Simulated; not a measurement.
**What a change of settings does to a run on Hg**

The cell comes from COD entry 1541226, which wasn't checked; take it as a given geometry. The listed cell was then made from it by scaling, straining or moving an atom.

First run: DFT, PBE, all-electron LAPW, scalar-relativistic.

Command: `dft run input.yaml --threads 1 --pin off --max-ram 2048MiB --backend cpu --events-out ev --progress --plain --runs-dir out` The run took about 110 s on 1 thread of a shared machine.

```yaml
crystal:
  lattice:
    - [1.7623286176, 1.0384562332, 2.2612881668]
    - [-1.697672293, 1.003856224, 2.2266881577]
    - [0.0023636754, -1.9752924571, 2.2140236754]
  atoms:
    - { symbol: Hg, position: [0.0, 0.0, 0.0] }
kpoints:
  mp_grid: { grid: [12, 12, 12] }
scf:
  occupations: { method: fermi_dirac, width: 0.03 }
hamiltonian:
  xc: pbe
  pseudopotentials: { kind: all_electron, lapw: { basis_error: 0.0005 } }
output:
  forces: true
  stress: true
  eigenvalues: true
```

Result: converged; pressure 6.12 GPa; no gap on the k mesh; 6 SCF iterations.

No spin–orbit coupling, which matters for the heavy atoms here.

The input is then changed:

```diff
@@ -9,5 +9,5 @@
   mp_grid: { grid: [12, 12, 12] }
 scf:
-  occupations: { method: fermi_dirac, width: 0.03 }
+  occupations: { method: tetrahedron_uncorrected }
 hamiltonian:
   xc: pbe
```

**Question.** What does the second run give?

**Answer.** It converged; energy at zero smearing +53.5 meV/atom from the first run; pressure 6.89 GPa; no gap on the k mesh; 6 SCF iterations.
